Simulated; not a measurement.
Crystal: KCoF3.

```
Co K F
1.0
     4.07100    0.00000    0.00000
     0.00000    4.07100    0.00000
     0.00000    0.00000    4.07100
Co K F
1 1 3
Direct
  0.50000 0.50000 0.50000
  0.00000 0.00000 0.00000
  0.50000 0.50000 0.00000
  0.50000 0.00000 0.50000
  0.00000 0.50000 0.50000
```

```yaml
Program: an electronic-structure code
Task: relaxation of cell and atoms
Functional: PBEsol
Potentials_or_basis: built-in PAW
Cutoff: "420 eV (not typed: the program's choice for these potentials)"
k_mesh: 7 × 7 × 7
Occupations: fermi-dirac, width 0.05 eV
Spin: collinear spin, ferromagnetic start
Starting_moments: "[2.0, 0.0, 0.0, 0.0, 0.0] μB"
```

At the start: volume 13.49 Å³/atom.

Problem. How do energy, volume and symmetry change on relaxing?

Solution. It ends after 6 steps and the volume is 13.10 Å³/atom (-2.9 %); space group Pm-3m (No. 221, to 0.05 Å); moment 3.00 μB per cell.

The path:
```
step  energy change (eV)  largest force (eV/Å)  volume (Å³)
   1              0.0000                0.0000        67.47
   2             -0.0153                0.0000        66.36
   3             -0.0202                0.0000        65.62
   4             -0.0144                0.0000        65.62
   5             -0.0149                0.0000        65.51
   6             -0.0141                0.0000        65.51
```

Final structure:
```
CELL_PARAMETERS angstrom
4.03128 0.00000 0.00000
0.00000 4.03128 0.00000
0.00000 0.00000 4.03128
ATOMIC_POSITIONS crystal
Co 0.50000 0.50000 0.50000
K 0.00000 0.00000 0.00000
F 0.50000 0.50000 0.00000
F 0.50000 0.00000 0.50000
F 0.00000 0.50000 0.50000
```

Caveat: the plane-wave basis is chosen anew once the cell has moved, so the energies of steps on either side of that aren't comparable; the pressure holds a Pulay correction of +0.6 GPa for the finite cutoff; a cell with one magnetic atom can't hold antiferromagnetic order, which such compounds often take; the PAW data sets come from PBE, with cores solved anew for the run's functional, which leaves a small shift of forces and pressure.

The PBEsol cell relaxation behind this (5 atoms in its input) took 14 s (wall time) on 2 threads of AMD EPYC 7R13 (Zen 3), with a peak memory of 0.43 GiB. Command: `dft run input.yaml --threads 2 --pin off --max-ram 5632MiB --backend cpu --events-out ev --progress --plain --runs-dir out`. The host was shared, and the program was a development build.
